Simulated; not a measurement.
**VO2F, one structure, two calculations**

Cell: a Materials Project structure (computed, not necessarily an observed phase), taken as it stands.

Space group P2_12_12_1 (No. 19); a = 5.0634, b = 5.1134, c = 8.4254 Å.

| site | Wyckoff | site symmetry | x | y | z |
| --- | --- | --- | --- | --- | --- |
| V | 4a | 1 | 0.1305 | 0.6222 | 0.1310 |
| O5 | 4a | 1 | 0.0798 | 0.8969 | 0.2550 |
| O6 | 4a | 1 | 0.9568 | 0.6602 | 0.9652 |
| F | 4a | 1 | 0.1205 | 0.6254 | 0.6150 |

One atom of each set is listed.

First run. Method: Kohn–Sham DFT, PBE, plane waves and PAW, scalar-relativistic, 420 eV cutoff, Γ-centred 5×5×3 k-points, Fermi–Dirac smearing 0.02 eV.

```tsv
site	V_zz (10²¹ V/m²)	η
V	5.86	0.77
O5	4.46	0.91
O6	-2.88	0.80
F	8.51	0.01
```

Second run. The same atoms and settings, except that the gradients are read without the response of the frozen cores to their surroundings (frozen_core: stored), which the first run includes.

(1) Given the first result, estimate the second.

## Answers

(1) 

| site | V_zz | η | change of V_zz |
| --- | --- | --- | --- |
| V | 5.95 | 0.77 | +0.09 |
| O5 | 4.62 | 0.90 | +0.16 |
| O6 | -2.97 | 0.82 | -0.09 |
| F | 8.72 | 0.01 | +0.21 |

The largest change of V_zz is on F, from 8.51 to 8.72. In per cent, |V_zz| changes by +1 on V, +3 to +4 on O, +2 on F (all sites that start above 0.5).

At this cell the principal stresses reach 5 GPa in size with PBE, which can matter for small gradients. The largest force is 1.1 eV/Å, so the atoms aren't at the calculated equilibrium and relaxing them would move these values.

Of two timed runs behind this (inputs of 16 atoms), the shorter took 34 s of wall time and the longer 37 s, on one thread of Intel Xeon Platinum 8259CL (Skylake/Cascade Lake). Launch command: `dft run input.yaml --threads 1 --pin off --max-ram 2560MiB --backend cpu --events-out ev --progress --plain --runs-dir out`. The hosts were shared, so the times are rough. The program was a development build.
